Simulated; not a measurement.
Sensitivity of the gradients in Si with Fe replacing Si to the input

This input was run with an electronic-structure code:

```yaml
crystal:
  lattice:
    - [0.0, 8.14068, 8.14068]
    - [8.14068, 0.0, 8.14068]
    - [8.14068, 8.14068, 0.0]
  atoms:
    - { symbol: Fe, position: [0.25, 0.25, 0.25], spin: 5.0 }
    - { symbol: Si, position: [0.25, 0.25, 0.5833333333] }
    - { symbol: Si, position: [0.25, 0.25, 0.9166666667] }
    - { symbol: Si, position: [0.25, 0.5833333333, 0.25] }
    - { symbol: Si, position: [0.25, 0.5833333333, 0.5833333333] }
    - { symbol: Si, position: [0.25, 0.5833333333, 0.9166666667] }
    - { symbol: Si, position: [0.25, 0.9166666667, 0.25] }
    - { symbol: Si, position: [0.25, 0.9166666667, 0.5833333333] }
    - { symbol: Si, position: [0.25, 0.9166666667, 0.9166666667] }
    - { symbol: Si, position: [0.5833333333, 0.25, 0.25] }
    - { symbol: Si, position: [0.5833333333, 0.25, 0.5833333333] }
    - { symbol: Si, position: [0.5833333333, 0.25, 0.9166666667] }
    - { symbol: Si, position: [0.5833333333, 0.5833333333, 0.25] }
    - { symbol: Si, position: [0.5833333333, 0.5833333333, 0.5833333333] }
    - { symbol: Si, position: [0.5833333333, 0.5833333333, 0.9166666667] }
    - { symbol: Si, position: [0.5833333333, 0.9166666667, 0.25] }
    - { symbol: Si, position: [0.5833333333, 0.9166666667, 0.5833333333] }
    - { symbol: Si, position: [0.5833333333, 0.9166666667, 0.9166666667] }
    - { symbol: Si, position: [0.9166666667, 0.25, 0.25] }
    - { symbol: Si, position: [0.9166666667, 0.25, 0.5833333333] }
    - { symbol: Si, position: [0.9166666667, 0.25, 0.9166666667] }
    - { symbol: Si, position: [0.9166666667, 0.5833333333, 0.25] }
    - { symbol: Si, position: [0.9166666667, 0.5833333333, 0.5833333333] }
    - { symbol: Si, position: [0.9166666667, 0.5833333333, 0.9166666667] }
    - { symbol: Si, position: [0.9166666667, 0.9166666667, 0.25] }
    - { symbol: Si, position: [0.9166666667, 0.9166666667, 0.5833333333] }
    - { symbol: Si, position: [0.9166666667, 0.9166666667, 0.9166666667] }
    - { symbol: Si, position: [0.1666666667, 0.1666666667, 0.1666666667] }
    - { symbol: Si, position: [0.1666666667, 0.1666666667, 0.5] }
    - { symbol: Si, position: [0.1666666667, 0.1666666667, 0.8333333333] }
    - { symbol: Si, position: [0.1666666667, 0.5, 0.1666666667] }
    - { symbol: Si, position: [0.1666666667, 0.5, 0.5] }
    - { symbol: Si, position: [0.1666666667, 0.5, 0.8333333333] }
    - { symbol: Si, position: [0.1666666667, 0.8333333333, 0.1666666667] }
    - { symbol: Si, position: [0.1666666667, 0.8333333333, 0.5] }
    - { symbol: Si, position: [0.1666666667, 0.8333333333, 0.8333333333] }
    - { symbol: Si, position: [0.5, 0.1666666667, 0.1666666667] }
    - { symbol: Si, position: [0.5, 0.1666666667, 0.5] }
    - { symbol: Si, position: [0.5, 0.1666666667, 0.8333333333] }
    - { symbol: Si, position: [0.5, 0.5, 0.1666666667] }
    - { symbol: Si, position: [0.5, 0.5, 0.5] }
    - { symbol: Si, position: [0.5, 0.5, 0.8333333333] }
    - { symbol: Si, position: [0.5, 0.8333333333, 0.1666666667] }
    - { symbol: Si, position: [0.5, 0.8333333333, 0.5] }
    - { symbol: Si, position: [0.5, 0.8333333333, 0.8333333333] }
    - { symbol: Si, position: [0.8333333333, 0.1666666667, 0.1666666667] }
    - { symbol: Si, position: [0.8333333333, 0.1666666667, 0.5] }
    - { symbol: Si, position: [0.8333333333, 0.1666666667, 0.8333333333] }
    - { symbol: Si, position: [0.8333333333, 0.5, 0.1666666667] }
    - { symbol: Si, position: [0.8333333333, 0.5, 0.5] }
    - { symbol: Si, position: [0.8333333333, 0.5, 0.8333333333] }
    - { symbol: Si, position: [0.8333333333, 0.8333333333, 0.1666666667] }
    - { symbol: Si, position: [0.8333333333, 0.8333333333, 0.5] }
    - { symbol: Si, position: [0.8333333333, 0.8333333333, 0.8333333333] }
magnetization:
  spin_polarized: true
total_charge: -1
kpoints:
  mp_grid: { grid: [2, 2, 2] }
scf:
  occupations: { method: fermi_dirac, width: 0.01 }
hamiltonian:
  xc: pbe
  pseudopotentials: { kind: paw }
output:
  forces: true
  stress: true
  populations: true
  efg: { quadrupole_moments_barn: { Fe: 0.16 }, contact_densities: true }
basis:
  ecutwfc: "400 eV"
```

The quadrupole moment typed for Fe is that of the 14.4 keV Mössbauer state of ⁵⁷Fe; the ground state has I = 1/2 and no quadrupole moment.

It converged. Of its output the block on the nuclei alone is shown, without the SCF iterations, energies, forces and stress (one atom of each set):

```
--- PAW observables at the nuclei: V_zz in 10²¹ V/m², potentials from the cell's mean, atoms counted from 1 ---
  atom   1  Fe V_zz =    -0.000000   η = 0.0000   by run symmetry: forbidden   C_q = -0.0000 MHz
            electrostatic potential = -3202.448897 V   contact ρ = 100577.982095 e/Å³   contact ρ_s (e/Å³): all electrons -0.466406, valence +2.187743
  atom   2  Si V_zz =    -0.417716   η = 0.7488   by run symmetry: allowed
            electrostatic potential = -1358.607774 V   contact ρ = 12810.990354 e/Å³   contact ρ_s (e/Å³): all electrons +0.048210, valence +0.047139
  atom   5  Si V_zz =    +0.105114   η = 0.0000   by run symmetry: allowed
            electrostatic potential = -1358.503310 V   contact ρ = 12810.540696 e/Å³   contact ρ_s (e/Å³): all electrons +0.020874, valence +0.020473
  atom   9  Si V_zz =    +0.124236   η = 0.0000   by run symmetry: allowed
            electrostatic potential = -1358.506629 V   contact ρ = 12810.543180 e/Å³   contact ρ_s (e/Å³): all electrons -0.011098, valence -0.011089
  atom  15  Si V_zz =    -0.079908   η = 0.9791   by run symmetry: allowed
            electrostatic potential = -1358.483639 V   contact ρ = 12810.529017 e/Å³   contact ρ_s (e/Å³): all electrons +0.008730, valence +0.008557
  atom  28  Si V_zz =    -1.324061   η = 0.0000   by run symmetry: allowed
            electrostatic potential = -1358.903395 V   contact ρ = 12811.894734 e/Å³   contact ρ_s (e/Å³): all electrons -0.345668, valence -0.344308
  atom  30  Si V_zz =    -0.319691   η = 0.7351   by run symmetry: allowed
            electrostatic potential = -1358.546354 V   contact ρ = 12810.997398 e/Å³   contact ρ_s (e/Å³): all electrons +0.143330, valence +0.141055
  atom  32  Si V_zz =    +0.165387   η = 0.1615   by run symmetry: allowed
            electrostatic potential = -1358.539437 V   contact ρ = 12810.571231 e/Å³   contact ρ_s (e/Å³): all electrons -0.024454, valence -0.024337
  atom  41  Si V_zz =    -0.000000   η = 0.0000   by run symmetry: forbidden
            electrostatic potential = -1358.483616 V   contact ρ = 12810.558923 e/Å³   contact ρ_s (e/Å³): all electrons -0.010203, valence -0.010193
  atom  45  Si V_zz =    -0.001648   η = 0.0000   by run symmetry: allowed
            electrostatic potential = -1358.476584 V   contact ρ = 12810.569756 e/Å³   contact ρ_s (e/Å³): all electrons -0.006547, valence -0.006600
```

Task: Can these gradients be trusted, and how do they compare with a run on standard settings?

Result: They agree with the standard run. Against the standard input the change is `basis.ecutwfc`: not typed → 400 eV. A site carries the number of its first atom; V_zz in 10²¹ V/m².

```json
{"site": "Fe", "atom": "1", "V_zz standard": "0.00", "η standard": "–", "V_zz here": "0.00", "η here": "–"}
{"site": "Si2", "atom": "2", "V_zz standard": "-0.42", "η standard": "0.75", "V_zz here": "-0.42", "η here": "0.75"}
{"site": "Si5", "atom": "5", "V_zz standard": "0.11", "η standard": "0.00", "V_zz here": "0.11", "η here": "0.00"}
{"site": "Si9", "atom": "9", "V_zz standard": "0.12", "η standard": "0.00", "V_zz here": "0.12", "η here": "0.00"}
{"site": "Si15", "atom": "15", "V_zz standard": "0.081", "η standard": "0.94", "V_zz here": "-0.080", "η here": "0.98"}
{"site": "Si28", "atom": "28", "V_zz standard": "-1.33", "η standard": "0.00", "V_zz here": "-1.32", "η here": "0.00"}
{"site": "Si30", "atom": "30", "V_zz standard": "-0.32", "η standard": "0.74", "V_zz here": "-0.32", "η here": "0.74"}
{"site": "Si32", "atom": "32", "V_zz standard": "0.17", "η standard": "0.14", "V_zz here": "0.17", "η here": "0.16"}
```

No V_zz moves by more than 0.01. On Si15 the largest principal value lies along another axis in the second run, so the two V_zz can't be compared directly. Other sites with |V_zz| of 0.02 or less aren't listed. SCF iterations: 13 and 14. New warnings: cutoff below recommended. In the changed run the cutoff of 400 eV lies below the one recommended for these PAW files, yet the gradients stay close to the reference.

On the reference run: The defect repeats with the cell of 54 atoms, so it feels its images: sites between two images don't show the values beside a lone defect, and zeros or small values of η there can come from the images' arrangement. A uniform background compensates the cell's charge. The defect cell has no gap above 0.1 eV on its mesh, so the values can hang on the smearing and the k-mesh. The run lost most of its start moments on Fe; a state with other moments may lie lower. The neighbours have not yet relaxed around the defect (largest force 1.1 eV/Å), and relaxing can change the values around it severalfold.

Cost: of two timed runs behind this (inputs of 54 atoms), the shorter took 40 s of wall time and the longer 44 s, on 4 threads of Arm Neoverse V2. Launch command: `dft run input.yaml --threads 4 --pin off --max-ram 8192MiB --backend cpu --events-out ev --progress --plain --runs-dir out`. The hosts were shared with other jobs. The program was a development build.
